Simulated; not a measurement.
# Bands of ZnS

```
Zn S
1.0
     0.00000    2.70465    2.70465
     2.70465    0.00000    2.70465
     2.70465    2.70465    0.00000
Zn S
1 1
Direct
  0.00000 0.00000 0.00000
  0.75000 0.75000 0.75000
```

Atom numbers follow the list: Zn1, S2.

The cell is COD entry 9000107, as deposited and not checked against the literature; nothing was relaxed.

Theory: DFT, r2SCAN, all-electron LAPW, scalar-relativistic.

Sampling and basis: a Γ-centred 8×8×8 k mesh, Fermi–Dirac smearing of 0.01 eV, basis error target 0.25 meV/atom, no spin polarisation.

Points in fractions of the reciprocal vectors of this cell: Γ (0, 0, 0), X (-0.5, -0.5, 0), U (-0.375, -0.375, 0.25), K (-0.375, 0, 0.375), L (0, 0, 0.5), W (-0.5, -0.25, 0.25). The path runs Γ–X–U–K–Γ–L–W–X. Energies are in eV from the top of the valence band; (×n) counts levels within 4 meV of each other, which need not be degenerate by symmetry.

Problem. Metal or insulator at this level of theory?

Solution. An insulator or semiconductor: gap 2.66 eV, direct at Γ.

Problem. Tabulate bands 13 to 19, counted from the lowest band of the run, along the path.

Solution. 
```tsv
k (1/Å)	point	band 13	band 14	band 15	band 16	band 17	band 18	band 19
0.00	Γ	-5.95	-5.95	0.00	0.00	0.00	2.66	6.88
0.23		-5.96	-5.94	-0.73	-0.28	-0.28	3.47	6.38
0.46		-5.98	-5.92	-1.95	-0.91	-0.91	4.69	5.42
0.70		-5.98	-5.90	-3.13	-1.58	-1.58	4.54	5.03
0.93		-5.88	-5.87	-4.12	-2.08	-2.08	3.94	4.66
1.16	X	-5.87	-5.73	-4.60	-2.27	-2.27	3.73	4.48
1.24		-5.87	-5.72	-4.60	-2.34	-2.25	3.81	4.56
1.33		-5.88	-5.69	-4.60	-2.53	-2.20	3.97	4.81
1.41		-5.89	-5.66	-4.61	-2.77	-2.11	4.15	5.26
1.49		-5.90	-5.62	-4.63	-3.01	-1.99	4.32	5.83
1.57	U	-5.91	-5.60	-4.65	-3.17	-1.84	4.51	6.42
1.71		-5.93	-5.60	-4.66	-3.14	-1.90	4.89	6.66
1.86		-5.96	-5.61	-4.66	-3.00	-2.10	5.65	6.61
2.00		-5.96	-5.61	-4.66	-3.00	-2.10	5.65	6.61
2.14		-5.93	-5.60	-4.66	-3.14	-1.90	4.89	6.66
2.28	K	-5.91	-5.60	-4.65	-3.17	-1.84	4.51	6.42
2.53		-5.95	-5.80	-4.46	-3.03	-1.30	5.12	7.16
2.78		-5.97	-5.90	-3.67	-2.23	-0.74	5.31	7.19
3.02		-5.97	-5.93	-2.45	-1.19	-0.31	4.59	6.63
3.27		-5.96	-5.95	-0.97	-0.33	-0.07	3.48	6.65
3.52	Γ	-5.95	-5.95	0.00	0.00	0.00	2.66	6.88
3.72		-5.95	-5.95	-0.76	-0.10	-0.10	3.24	6.78
3.92		-5.95	-5.95	-2.13	-0.34	-0.34	3.90	7.02
4.12		-5.94	-5.94	-3.51	-0.61	-0.61	3.99	7.53
4.32		-5.93	-5.93	-4.67	-0.81	-0.81	3.87	7.43
4.52	L	-5.92	-5.75	-5.37	-0.88	-0.88	3.81	7.37
4.69		-5.92	-5.73	-5.29	-1.24	-0.98	4.20	7.02
4.85		-5.93	-5.70	-5.08	-1.99	-1.27	4.98	6.50
5.01		-5.95	-5.65	-4.81	-2.69	-1.73	5.67	6.30
5.18		-5.98	-5.59	-4.63	-3.00	-2.28	5.94	6.53
5.34	W	-5.99	-5.55	-4.62	-2.79	-2.78	6.04	6.58
5.46		-5.95	-5.57	-4.61	-2.74	-2.73	5.65	6.24
5.58		-5.91	-5.61	-4.61	-2.62	-2.61	4.95	5.60
5.69		-5.89	-5.67	-4.60	-2.46	-2.45	4.32	5.02
5.81		-5.88	-5.71	-4.60	-2.32	-2.32	3.89	4.62
5.92	X	-5.87	-5.73	-4.60	-2.27	-2.27	3.73	4.48
```

Kohn–Sham gaps of semilocal functionals usually fall short of measured ones.

Time and hardware: the run behind this (2 atoms in its input) took 25 s on one thread of Arm Neoverse V1, with a peak memory of 0.36 GiB. Command: `dft run input.yaml --threads 1 --pin off --max-ram 2048MiB --backend cpu --events-out ev --progress --plain --runs-dir out`. The host was shared with other jobs. The program was a development build.
